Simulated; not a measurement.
# InGaP2 (R3m): equation of state, part 2 of 2

The steps go on from the part before.

**6. Single point, PBEsol, 24.09 Å³/atom (volume scaled by 1.02)**

input.yaml reads:

```yaml
crystal:
  lattice:
    - [2.0407984595, 1.1782555399, 6.6782800979]
    - [-2.0407984595, 1.1782555399, 6.6782800979]
    - [0.0, -2.3565110799, 6.6782800979]
  atoms:
    - { symbol: In, position: [0.499753, 0.499753, 0.499753] }
    - { symbol: Ga, position: [0.999781, 0.999781, 0.999781] }
    - { symbol: P, position: [0.370042, 0.370042, 0.370042] }
    - { symbol: P, position: [0.880425, 0.880425, 0.880425] }
hamiltonian:
  xc: pbesol
  pseudopotentials: { kind: paw }
kpoints:
  mp_grid: { grid: [8, 8, 8] }
scf:
  occupations: { method: fermi_dirac, width: 0.05 }
output:
  forces: true
  stress: true
  eigenvalues: true
```

Potentials or basis: built-in PAW.

Started as:

```sh
$ dft run input.yaml --threads 2 --pin off --max-ram 5632MiB --backend cpu --events-out ev --progress --plain --runs-dir out
```

Log:

```text
Warning: RAYON_NUM_THREADS=2 ignored (pool sized by the plan → 2); use --threads N
basis.fft_grid_basis auto: the FFT boxes are laid along the combinations [[1, 0, -1], [0, 1, -1], [0, 0, 1]] of the cell's own vectors, 4.082, 4.082 and 7.082 Å long. The dense box has 30×30×48 points. Along the cell's own vectors, as sized, it would have 48×48×48, 2.56 times as many. Of the 6 symmetry operations that the crystal satisfies within crystal.symmetry.tolerance (time reversal apart; of a slab, those that keep its plane) the dense box along the cell's own vectors carries 6, and the one as laid loses 4 of those. basis.fft_grid_basis: typed keeps the cell's own vectors: state it where this run's energies or levels are differenced outside the engine with another run's, or held beside a run that keeps those vectors.
Engine: dft, aarch64-unknown-linux-gnu
Pseudopotentials: kind: paw
Pseudopotential: In, paw, valence charge 13, recommended cutoff 420 eV (normal), In.paw
Pseudopotential: Ga, paw, valence charge 13, recommended cutoff 420 eV (normal), Ga.paw
Pseudopotential: P, paw, valence charge 5, recommended cutoff 420 eV (normal), P.paw
Functional definition: PBEsol
  exchange = pbesol_x
  correlation = pbesol_c
Crystal: 4 atoms, lattice volume = 96.351 Å³
Basis set: ecut = 420 eV, 1901 PW (Γ), FFT grids on a1−a3, a2−a3, a3, exchange–correlation on 60×60×96 points (8 copies of the dense FFT grid, shifted against one another)
Bands: 22, of which v1, the nominal top of the filled ones, is band 18 counted from 1 (17 counted from 0)
Symmetry: 6 space group operations
Space group: R3m (ITA 160), of the structure as read, at distance tolerance 4.6e-5 Å
k-points: 65 of 512 (time reversal used)
Non-local potential: In, projectors of the file, l = 0: 2, l = 1: 2, l = 2: 2, l = 3: 2
Non-local potential: Ga, projectors of the file, l = 0: 2, l = 1: 2, l = 2: 3, l = 3: 1
Non-local potential: P, projectors of the file, l = 0: 2, l = 1: 2, l = 2: 2
PAW form: soft (Blöchl's): semilocal exchange-correlation on the pseudo side does not see the compensation charge
PAW frozen core: In, regenerated for the run's functional, and the local potential with it (the file was generated under x = pbe(κ = 0.804, μ = 0.2195149727645171), c = pbe(β = 0.06672455060314922))
PAW frozen core: Ga, regenerated for the run's functional, and the local potential with it (the file was generated under x = pbe(κ = 0.804, μ = 0.2195149727645171), c = pbe(β = 0.06672455060314922))
PAW frozen core: P, regenerated for the run's functional, and the local potential with it (the file was generated under x = pbe(κ = 0.804, μ = 0.2195149727645171), c = pbe(β = 0.06672455060314922))
PAW one-centre angular grid: In, 590 points (default); XC on 64 Gauss nodes
PAW one-centre angular grid: Ga, 590 points (default); XC on 64 Gauss nodes
PAW one-centre angular grid: P, 110 points (default); XC on 64 Gauss nodes
Initial density: superposition of atomic densities (neutral atoms: chi_scale 0, normalization atom), corrected by the library's trained network
Initial wavefunctions: pseudopotential atomic-orbital guess
Functional: x = pbesol(κ = 0.804, μ = 0.12345679012345678), c = pbesol(β = 0.046)
SCF iter   1: F=—  HF=-10749.724934 eV  |F-HF|=—  |Δ(HF+E_count)|=         —  Δρ=4.90e-3  dr2=4.21e-2  ethr=1.77e-3  ⟨swp⟩=6.4  Hψ=7402  notcnv=0
preconditioner: auto → Resta (q_TF=auto, 2.315 Å⁻¹)  ε∞=3.9  [insulator: Δε(μ)=0.376 eV  Ē_g=13.277 eV  σ=0.050 eV  W_gap=0.94  n_scr=22 (ndim 8)  ℏωp=22.7 eV  f_vac=0.023  D(μ)=0.01/eV (n_scr^D=0)  ε∞_Penn≈3.9]
SCF iter   2: F=—  HF=-10749.710318 eV  |F-HF|=—  |Δ(HF+E_count)|=   1.46e-2  Δρ=2.23e-3  dr2=7.51e-3  ethr=1.17e-4  ⟨swp⟩=2.0  Hψ=2433  notcnv=0
SCF iter   3: F=—  HF=-10749.708778 eV  |F-HF|=—  |Δ(HF+E_count)|=   1.54e-3  Δρ=7.11e-4  dr2=5.78e-4  ethr=2.09e-5  ⟨swp⟩=2.0  Hψ=2593  notcnv=0
SCF iter   4: F=—  HF=-10749.708741 eV  |F-HF|=—  |Δ(HF+E_count)|=   3.64e-5  Δρ=3.28e-4  dr2=1.73e-4  ethr=1.61e-6  ⟨swp⟩=2.0  Hψ=2599  notcnv=0
SCF iter   5: F=—  HF=-10749.708797 eV  |F-HF|=—  |Δ(HF+E_count)|=   5.58e-5  Δρ=1.30e-4  dr2=2.18e-5  ethr=4.80e-7  ⟨swp⟩=2.0  Hψ=2608  notcnv=0
SCF iter   6: F=—  HF=-10749.708803 eV  |F-HF|=—  |Δ(HF+E_count)|=   6.38e-6  Δρ=4.32e-5  dr2=2.22e-6  ethr=6.04e-8  ⟨swp⟩=2.0  Hψ=2668  notcnv=0
SCF iter   7: F=—  HF=-10749.708806 eV  |F-HF|=—  |Δ(HF+E_count)|=   2.81e-6  Δρ=1.09e-5  dr2=1.60e-7  ethr=6.18e-9  ⟨swp⟩=2.0  Hψ=2652  notcnv=0
SCF iter   8: F=-10749.708806 eV  HF=-10749.708806 eV  |F-HF|=1.76e-9  |Δ(HF+E_count)|=   1.44e-7  Δρ=3.14e-6  dr2=1.32e-8  ethr=2.78e-10  ⟨swp⟩=6.9  Hψ=6517  notcnv=0
SCF 1 converged in 8 iterations: F = -10749.708806 eV  dr2 = 1.32e-8
SCF converged after 8 iterations
Free energy (F): -10749.708806 eV
Harris-Foulkes:  -10749.708806 eV  (|F-HF|=1.76e-9)
Internal energy: -10749.708709 eV  (E = F + TS)
E sigma→0 (E₀):  -10749.708758 eV
Entropy (-TS):   -0.000097 eV (-0.024 meV/atom)
Fermi energy:    6.526694 eV
--- Per-component energies (eV) ---
  E_band       = -135.716511
  E_kinetic    = 495.932103
  E_local      = -3692.095562  (includes V_loc(G=0)·N_el)
  E_nonlocal   = 862.803341
  E_hartree    = 1603.089712
  E_xc         = -401.792334
  E_vxc        = -276.591370  (∫ρ·V_xc dr)
  E_paw        = -7143.311723  (= ΣΔE_a)
  E_vpaw       = -731.940694  (= ΣTr[D̂ρ^β])
  E_aug_tail   = -0.000089  (compensation charges beyond the density's cutoff)
  E_ewald      = -2475.525230
  E_core_change = 1.191072  (= ΣΔE_core)
  E_smearing   = -0.000097  (= −TS)
  E_closure    = 0.000000  (closes the sum)
  Σ components = -10749.708806   (vs F -10749.708806, Δ=0.00e0)
--- Forces (eV/Å), atoms counted from 1 ---
  atom   1  In    -0.00000000     0.00000000    -0.00749416
  atom   2  Ga    -0.00000000     0.00000000    -0.03823843
  atom   3  P      0.00000000    -0.00000000     0.06993128
  atom   4  P      0.00000000     0.00000000    -0.02421467
  max |Σ_I F_I| component: 1.60e-5 eV/Å
--- Stress (GPa, compression-positive) ---
       -3.767457      -0.000000       0.000000
       -0.000000      -3.767457       0.000000
        0.000000       0.000000      -3.806197
  P = ⅓ Tr σ = -3.7804 GPa (-37.804 kbar)
--- Band table (eV; the first three rows and the last of 65) ---
  k-point 0: bands = ["-8.3656", "-8.3117", "-8.3117", "-8.2568", "-8.2568", "-7.8326", "-7.7816", "-7.7816", "-7.6472", "-7.6472", "-5.3823", "-3.6331", "0.2758", "5.1660", "5.1660", "6.1188", "6.3026", "6.3026", "6.6769", "7.7484", "10.0543", "10.0543"]
  k-point 1: bands = ["-8.3641", "-8.3159", "-8.3083", "-8.2584", "-8.2564", "-7.8395", "-7.7815", "-7.7721", "-7.6526", "-7.6460", "-5.2213", "-3.5276", "0.3667", "4.1051", "4.9517", "4.9854", "5.9379", "5.9903", "7.8040", "8.5571", "9.8230", "10.4924"]
  k-point 2: bands = ["-8.3625", "-8.3244", "-8.3004", "-8.2619", "-8.2547", "-7.8697", "-7.7673", "-7.7514", "-7.6640", "-7.6407", "-4.7626", "-3.2639", "0.5035", "2.8413", "3.3621", "4.6236", "5.2556", "5.3966", "8.4128", "9.1318", "9.6772", "11.1167"]
  k-point 64: bands = ["-8.3639", "-8.3112", "-8.3112", "-8.2564", "-8.2564", "-7.8373", "-7.7825", "-7.7825", "-7.6475", "-7.6475", "-4.8534", "-4.5473", "2.4331", "2.7812", "5.3749", "5.3749", "5.9353", "5.9353", "7.3126", "8.4696", "10.5212", "10.5212"]
```

It took 6.3 s on 2 threads of Arm Neoverse V2, shared host; peak memory 0.41 GiB.

What came out:

- Free energy: -10749.7088 eV
- Pressure: -3.8 GPa
- Largest force: 0.070 eV/Å
- Band gap on the k mesh: 0.37 eV, direct

Caveat: spin-orbit coupling is left out, which moves the levels of the heavy elements; the PAW data sets come from PBE, with cores solved anew for the run's functional, which leaves a small shift of forces and pressure.

**7. Single point, PBEsol, 24.56 Å³/atom (volume scaled by 1.04)**

input.yaml, as its differences from that of step 6:

```diff
@@ -2,5 +2,5 @@
   lattice:
-    - [2.0407984595, 1.1782555399, 6.6782800979]
-    - [-2.0407984595, 1.1782555399, 6.6782800979]
-    - [0.0, -2.3565110799, 6.6782800979]
+    - [2.0540507689, 1.1859067643, 6.7216467682]
+    - [-2.0540507689, 1.1859067643, 6.7216467682]
+    - [0.0, -2.3718135287, 6.7216467682]
   atoms:
```

Started as:

```sh
$ dft run input.yaml --threads 2 --pin off --max-ram 5632MiB --backend cpu --events-out ev --progress --plain --runs-dir out
```

Run time: 6.4 s. Hardware: 2 threads of Arm Neoverse V2, shared host; peak memory 0.41 GiB.

It converged, with:

```
Free energy            : -10749.6580 eV
Pressure               : -4.8 GPa
Largest force          : 0.083 eV/Å
Band gap on the k mesh : 0.27 eV, direct
```

Caveat: spin-orbit coupling is left out, which moves the levels of the heavy elements; the PAW data sets come from PBE, with cores solved anew for the run's functional, which leaves a small shift of forces and pressure.

**8. Single point, PBEsol, 25.03 Å³/atom (volume scaled by 1.06)**

input.yaml, as its differences from that of step 7:

```diff
@@ -2,5 +2,5 @@
   lattice:
-    - [2.0540507689, 1.1859067643, 6.7216467682]
-    - [-2.0540507689, 1.1859067643, 6.7216467682]
-    - [0.0, -2.3718135287, 6.7216467682]
+    - [2.0671342475, 1.1934605142, 6.7644609593]
+    - [-2.0671342475, 1.1934605142, 6.7644609593]
+    - [0.0, -2.3869210286, 6.7644609593]
   atoms:
```

Started as:

```sh
$ dft run input.yaml --threads 2 --pin off --max-ram 5632MiB --backend cpu --events-out ev --progress --plain --runs-dir out
```

Wall time 6.4 s (2 threads of Arm Neoverse V2, shared host); peak memory 0.41 GiB.

It converged, with:

```
Free energy            : -10749.5956 eV
Pressure               : -5.7 GPa
Largest force          : 0.094 eV/Å
Band gap on the k mesh : 0.17 eV, direct
```

Caveat: spin-orbit coupling is left out, which moves the levels of the heavy elements; the PAW data sets come from PBE, with cores solved anew for the run's functional, which leaves a small shift of forces and pressure.

**9. Equation of state, PBEsol**

Potentials or basis: built-in PAW.

No new run: the results of the series are fitted here.

Results:

| Quantity | Value |
| --- | --- |
| Equilibrium volume | 22.73 Å³/atom |
| Bulk modulus at fixed shape and positions | 75 GPa |
| Pressure derivative of the bulk modulus | 4.7 |

Energy against volume, from the lowest point:
| volume (Å³/atom) | energy (meV/atom) |
| --- | --- |
| 22.198 | 2.98 |
| 22.671 | 0.00 |
| 23.143 | 1.66 |
| 23.615 | 7.44 |
| 24.088 | 16.89 |
| 24.560 | 29.60 |
| 25.032 | 45.19 |

Caveat: the cell was scaled at fixed shape and fractional positions, which overstates the stiffness of a crystal with free parameters, most of all of layers and chains.
